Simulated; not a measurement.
MnS:

```
Mn S
1.0
     0.00000    2.60450    2.60450
     2.60450    0.00000    2.60450
     2.60450    2.60450    0.00000
Mn S
1 1
Direct
  0.00000 0.00000 0.00000
  0.50000 0.50000 0.50000
```

```yaml
Program: an electronic-structure code
Task: relaxation of cell and atoms
Functional: LDA
Potentials_or_basis: built-in PAW
Cutoff: "420 eV (not typed: the program's choice for these potentials)"
k_mesh: 9 × 9 × 9
Occupations: fermi-dirac, width 0.05 eV
Spin: collinear spin, ferromagnetic start
Starting_moments: "[4.0, 0.0] μB"
```

At the start: volume 17.67 Å³/atom.

Q: How do energy, volume and symmetry change on relaxing?

A: It ends after 7 steps and the volume is 13.87 Å³/atom (-21.5 %); space group Fm-3m (No. 225, to 0.05 Å); moment 3.63 μB per cell.

The path:
```csv
step,energy change (eV),largest force (eV/Å),volume (Å³)
1,0.0000,0.0000,35.33
2,-0.2739,0.0000,30.97
3,-0.3374,0.0000,26.48
4,-0.3538,0.0000,27.94
5,-0.3542,0.0000,27.78
6,-0.3542,0.0000,27.73
7,-0.3531,0.0000,27.73
```

Final structure:
```
Mn S
1.0
     0.00000    2.40247    2.40247
     2.40247    0.00000    2.40247
     2.40247    2.40247    0.00000
Mn S
1 1
Cartesian
  0.0000 0.0000 0.0000
  2.4025 2.4025 2.4025
```

Caveat: the volume moved by over 15 %; the plane-wave basis is chosen anew once the cell has moved, so the energies of steps on either side of that aren't comparable; a cell with one magnetic atom can't hold antiferromagnetic order, which such compounds often take; the PAW data sets come from PBE, with cores solved anew for the run's functional, which leaves a small shift of forces and pressure.

Timing: the LDA cell relaxation behind this (2 atoms in its input) needed 10 s on 2 threads of Arm Neoverse V2, with a peak memory of 0.31 GiB. Launch command: `dft run input.yaml --threads 2 --pin off --max-ram 5632MiB --backend cpu --events-out ev --progress --plain --runs-dir out`. The host was shared, so the time is rough. The program was a development build.
